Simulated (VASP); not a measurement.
# WS2: relaxation of cell and atoms with LDA

WS2, a slab with vacuum:

```
S W
1.0
     3.12798    0.00000    0.00000
    -1.56399    2.70891    0.00000
     0.00000    0.00000   21.12500
S W
2 1
Direct
  0.33333 0.66667 0.42608
  0.33333 0.66667 0.57392
  0.66667 0.33333 0.50000
```

```json
{
 "Program": "VASP 6.6.1",
 "Task": "relaxation of cell and atoms",
 "Functional": "LDA",
 "Potentials or basis": "VASP PAW LDA potentials, release 64 (S, W_sv)",
 "Cutoff": "600 eV",
 "k mesh": "12 × 12 × 1",
 "Occupations": "gaussian, width 0.03 eV",
 "Spin": "no spin polarisation",
 "Further INCAR settings": "ALGO = Normal; EDIFF = 1e-07; IBRION = 2; EDIFFG = -0.005; NSW = 90; ISIF = 3"
}
```

```
Relaxed volume                         : 59.68 Å³/atom
Relaxed cell                           : a = 3.128 Å, b = 3.128 Å, c = 21.125 Å, α = 90.00°, β = 90.00°, γ = 120.00°
Space group after relaxing (to 0.05 Å) : P-6m2 (No. 187)
Energy gained by relaxing              : 0.0 meV/atom
Ionic steps                            : 3
Band gap on the k mesh                 : 1.99 eV, direct
```

Final structure:
```xyz
3
Lattice="3.1283 0.0000 0.0000 -1.5641 2.7092 0.0000 0.0000 0.0000 21.1250" Properties=species:S:1:pos:R:3 pbc="T T T"
S     0.0000    1.8061    9.0008
S     0.0000    1.8061   12.1242
W     1.5641    0.9031   10.5625
```

Levels at points of the mesh, in eV from the valence-band top:
```csv
k point,band 9,band 10,band 11,band 12,band 13,band 14,band 15,band 16,band 17
"(0.00, 0.00, 0.00)",-2.86,-2.20,-1.56,-1.56,-0.16,3.05,3.05,3.24,3.24
"(0.50, 0.00, 0.00)",-4.52,-3.45,-2.17,-1.12,-0.92,3.06,3.47,4.11,4.94
```

It took 88 s on 2 MPI ranks on Intel(R) Xeon(R) Platinum 8259CL CPU @ 2.50GHz (Skylake/Cascade Lake) (shared host), peak memory 0.32 GiB a rank.

Caveat: spin-orbit coupling is left out, which moves the levels of the heavy elements. LDA gaps usually lie below the measured ones, often by a third to a half.
